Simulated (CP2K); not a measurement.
Crystal: MgTe.

```xyz
2
Lattice="4.2036 0.0000 0.0000 2.1018 3.6404 0.0000 2.1018 1.2135 3.4322" Properties=species:S:1:pos:R:3 pbc="T T T"
Te    4.2036    2.4270    1.7161
Mg    0.0000    0.0000    0.0000
```

The cell comes from a database or a generator and needn't be the stable form of this composition.

Program: CP2K 2026.2. Alike in all runs: task single point; level PBE; no spin polarisation; cell as given; k mesh 8 × 8 × 8; smearing fermi-dirac 0.05 eV.

Order these runs on this cell by their band gap on the k mesh, lowest first.
A. potentials or basis GTH_POTENTIALS Te GTH-PBE-q6, Mg GTH-PBE-q10; SZV-MOLOPT-SR-GTH basis; ADDED_MOS [1]
B. potentials or basis POTENTIAL_UZH Te GTH-PBE-q6, Mg GTH-PBE-q10; ccGRB-D basis; ADDED_MOS [10]
C. potentials or basis GTH_POTENTIALS Te GTH-PBE-q6, Mg GTH-PBE-q10; DZVP-MOLOPT-SR-GTH basis; ADDED_MOS [10]

A (metal), C (0.27 eV), B (0.59 eV).

Caveats: the basis of atomic orbitals isn't converged, which shifts pressures, moduli and gaps; spin-orbit coupling is left out, which moves the levels of the heavy elements (some runs); a minimal basis gives rough bond lengths, pressures and levels (some runs).

A k mesh can miss the band edges.

Run times: 3 timed runs behind this (PBE single point; inputs of 2 atoms) took 17 to 25 s of wall time each, on one thread of Arm Neoverse V2. Launch command: `OMP_NUM_THREADS=1 cp2k.psmp -i mgte_scf.inp -o mgte_scf.out`. The hosts were shared with other jobs.
